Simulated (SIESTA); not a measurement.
The system is SiO2.

```
Si O
1.0
     4.23317    0.00000    0.00000
     0.00000    4.23317    0.00000
     0.00000    0.00000    2.69349
Si O
2 4
Direct
  0.00000 0.00000 0.00000
  0.50000 0.50000 0.50000
  0.80684 0.19316 0.50000
  0.30684 0.30684 0.00000
  0.19316 0.80684 0.50000
  0.69316 0.69316 0.00000
```

The cell comes from a database or a generator and needn't be the stable form of this composition.

Base run:

- Program: SIESTA 5.4.2
- Functional: PBE
- Potentials or basis: PseudoDojo 0.4 standard (PBE files)
- Basis: DZP (energy shift 0.003 Ry)
- Grid cutoff: 800 Ry
- Energy shift: 0.003 Ry
- k mesh: 6 × 6 × 10
- Occupations: fermi-dirac, width 0.05 eV
- Spin: no spin polarisation

Its results: band gap on the k mesh 4.94 eV, direct; pressure 2.4 GPa; largest force 0.043 eV/Å.

Problem. After a change of settings the same cell gave: band gap on the k mesh 4.98 eV, direct; pressure -1.7 GPa; largest force 0.090 eV/Å. Which change was it?
A. potentials or basis from PseudoDojo 0.4 standard (PBE files) to SPMS 1.0 (PBE files) or PseudoDojo by element
B. potentials or basis from PseudoDojo 0.4 standard (PBE files) to PseudoDojo 0.5 standard (PBE files)
C. functional from PBE to vdW-DF
D. functional from PBE to vdW-DF-C09

Solution. D.

Caveats: the basis of atomic orbitals isn't converged, which shifts pressures, moduli and gaps; the potentials were made for another functional, which shifts forces and pressure (some runs).

Run times: 12 timed runs behind this (inputs of 6 atoms) took 2 to 5.1 min of wall time each (median 3.6 min), on one thread of Arm Neoverse N1 or Intel Xeon 6975P-C (Granite Rapids). Among them: vdW-DF-C09 single point, 2.1 min; vdW-DF single point, 2.2 min; PBE single point (6 runs), 4.9 to 5.1 min each. Launch command of the longest: `siesta SiO2.fdf > SiO2.out 2>&1`. Each time covers all that its run computed. The hosts were shared, so the times are rough.
